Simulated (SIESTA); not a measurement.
The system is BaBrF.

```
CELL_PARAMETERS angstrom
4.50800 0.00000 0.00000
0.00000 4.50800 0.00000
0.00000 0.00000 7.44100
ATOMIC_POSITIONS crystal
Ba 0.00000 0.50000 0.80890
Ba 0.50000 0.00000 0.19110
Br 0.00000 0.50000 0.35030
Br 0.50000 0.00000 0.64970
F 0.50000 0.50000 0.00000
F 0.00000 0.00000 0.00000
```

Base run:

| Quantity | Value |
| --- | --- |
| Program | SIESTA 5.4.2 |
| Functional | LDA |
| Potentials or basis | PseudoDojo 0.4 standard (LDA files) |
| Basis | DZP (energy shift 0.003 Ry; two zetas on semicore shells; d shell added on Ba) |
| Grid cutoff | 800 Ry |
| Energy shift | 0.003 Ry |
| k mesh | 6 × 6 × 4 |
| Occupations | fermi-dirac, width 0.05 eV |
| Spin | no spin polarisation |

Its results: band gap on the k mesh 4.99 eV, direct; pressure -3.0 GPa; largest force 0.151 eV/Å.

The run is repeated on the same cell with these changes: functional from LDA to PBEsol; potentials or basis from PseudoDojo 0.4 standard (LDA files) to PseudoDojo 0.4 standard (PBEsol files). What comes out?

Band gap on the k mesh 5.08 eV, direct; pressure -0.8 GPa; largest force 0.026 eV/Å.

Caveats: this set's barium file shifts pressures by up to 1 GPa against other sets; spin-orbit coupling is left out, which moves the levels of the heavy elements; the basis of atomic orbitals isn't converged, which shifts pressures, moduli and gaps.

Wall time of the runs with 6 atoms in the input: LDA band structure, 1.7 min; PBEsol band structure, 1.8 min. They ran on one thread of Intel Xeon Platinum 8488C (Sapphire Rapids). Launch command of the longer: `siesta < BaBrF.fdf > BaBrF.out 2>&1`. The times give a sense of scale, and aren't a controlled comparison. The hosts were shared with other jobs, which can slow a run.
